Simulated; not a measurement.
# YSn3: energy from the work of forces and stress

```
CELL_PARAMETERS angstrom
0.00000 3.82079 3.82079
3.82079 0.00000 3.82079
3.82079 3.82079 0.00000
ATOMIC_POSITIONS crystal
Y 0.00000 0.00000 0.00000
Sn 0.50000 0.50000 0.50000
Sn 0.25000 0.25000 0.25000
Sn 0.75000 0.75000 0.75000
```

All numbers below come from an electronic-structure code, DFT PBE, scalar-relativistic, plane waves, PAW.

Cutoff 420 eV; k points 10×10×10 on the computed 4-atom cell (Γ-centred); Gaussian smearing, width 0.10 eV; no spin polarisation.

At the start the stress (GPa, compression positive, xx yy zz yz xz xy) is 0.24 0.24 0.24 0.00 0.00 0.00 and all forces are under 0.005 eV/Å. Each variant moves atoms by u and then strains the cell by ε, so an atom ends at (r + u)(1 + ε); shears are tensor components, each standing twice in ε. The starting volume is 111.55 Å³.

Variant 1: strain (xx yy zz yz xz xy, %) 3.57 3.57 3.57 0.00 0.00 0.00. There the stress is -4.19 -4.19 -4.19 0.00 0.00 0.00 GPa.

Variant 2: strain (xx yy zz yz xz xy, %) 1.26 1.26 1.26 0.00 0.00 0.00. There the stress is -1.59 -1.59 -1.59 0.00 0.00 0.00 GPa.

Variant 3: strain (xx yy zz yz xz xy, %) -1.16 -4.35 -1.53 0.00 0.00 1.37, moves (Å) Y1 (-0.007, 0.029, 0.000); Sn2 (-0.080, -0.009, 0.000); Sn3 (0.044, -0.010, -0.198); Sn4 (0.044, -0.010, 0.198). There the stress is 6.84 4.63 4.85 0.00 0.00 0.42 GPa and the forces (eV/Å) are Y1 (0.10, -0.03, 0.00); Sn2 (0.31, -0.22, 0.00); Sn3 (-0.21, 0.12, 0.68); Sn4 (-0.21, 0.12, -0.68).

Variant 4: strain (xx yy zz yz xz xy, %) -2.98 -2.98 -2.98 0.00 0.00 0.00. There the stress is 6.08 6.08 6.08 0.00 0.00 0.00 GPa.

**Question.** Estimate each change of free energy from forces and stresses by the trapezoid rule along the path (r + tu)(1 + tε), t from 0 to 1, and compare with the computed change.

**Answer.** The derivative of the energy along the path is −F·u(1 + tε) for the atoms and −V σ(1 + tε)⁻¹ : ε for the cell, with F, σ and V taken at t (σ positive in compression; 1 eV/Å³ = 160.2 GPa). Averaging t = 0 and t = 1 gives, in meV per atom:
| variant | work on atoms | work on cell | sum | computed |
| --- | --- | --- | --- | --- |
| 1 | 0.0 | 39.6 | 39.6 | 42.3 |
| 2 | 0.0 | 4.6 | 4.6 | 4.7 |
| 3 | 38.7 | 30.4 | 69.0 | 62.5 |
| 4 | 0.0 | 46.5 | 46.5 | 44.4 |

The rule is exact for a quadratic energy surface and overshoots a term ct³ by c/2, so the difference between the last two columns measures the net anharmonic part along the path (terms of opposite sign can cancel, and the finite basis adds a little): 3 to 10 % here.

Timing: 5 timed runs behind this (PBE single point; inputs of 4 atoms) took 15 s to 3.2 min of wall time each (median 17 s), on one thread (processor not recorded). Launch command: `dft run input.yaml --threads 1 --pin off --max-ram 1331MiB --backend cpu --events-out ev --progress --plain --runs-dir out`. The program was a development build.
